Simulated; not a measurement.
# Ti3In: elastic constants with PBEsol

Ti3In:

```
In Ti
1.0
    -2.04427    2.04427    4.36737
     2.04427   -2.04427    4.36737
     2.04427    2.04427   -4.36737
In Ti
1 3
Direct
  0.00000 0.00000 0.00000
  0.50000 0.50000 0.00000
  0.25000 0.75000 0.50000
  0.75000 0.25000 0.50000
```

The cell comes from a database or a generator and needn't be the stable form of this composition.

* Program: an electronic-structure code
* Task: elastic constants
* Functional: PBEsol
* Potentials or basis: built-in PAW
* Cutoff: 420 eV (not typed: the program's choice for these potentials)
* k mesh: 8 × 8 × 8
* Occupations: fermi-dirac, width 0.05 eV
* Spin: no spin polarisation
* Atoms under strain: clamped

```json
{"Pressure": "-4.8 GPa", "Band gap on the k mesh": "none (metal or under the smearing width)", "Voigt bulk modulus": "98 GPa"}
```

Stress tensor (GPa, compression positive):
```
-5.01  0.00  0.00
 0.00 -5.01  0.00
 0.00  0.00 -4.32
```

Levels at points of the mesh, in eV from the Fermi level:
```
              k point  band 20  band 21  band 22  band 23  band 24  band 25  band 26  band 27  band 28  band 29
   (0.00, 0.00, 0.00)    -2.00    -1.11    -1.11    -0.82    -0.20     0.33     0.33     0.46     1.54     1.76
  (0.00, 0.00, -0.50)    -1.62    -1.55    -1.50    -1.46    -0.20     0.03     0.29     0.57     1.05     1.51
  (0.00, -0.50, 0.00)    -2.39    -1.27    -0.99    -0.76    -0.38     0.62     0.65     0.70     1.04     1.52
(-0.50, -0.50, -0.50)    -2.07    -1.21    -0.84    -0.84    -0.60     0.44     1.00     1.00     1.15     2.00
```

Elastic tensor in Voigt notation (GPa, ions clamped, in the Cartesian axes of the cell as first typed):
```
148  81  69   0   0   0
 81 148  69   0   0   0
 69  69 150   0   0   0
  0   0   0  77   0   0
  0   0   0   0  77   0
  0   0   0   0   0  88
```

It took 75 s on 2 threads of Arm Neoverse V1, with other jobs on the host, peak memory 0.58 GiB.

Caveat: the cell is more than 3 GPa from zero pressure, which shifts response properties; elastic constants of metals need much finer meshes, so these are rough; the PAW data sets come from PBE, with cores solved anew for the run's functional, which leaves a small shift of forces and pressure.
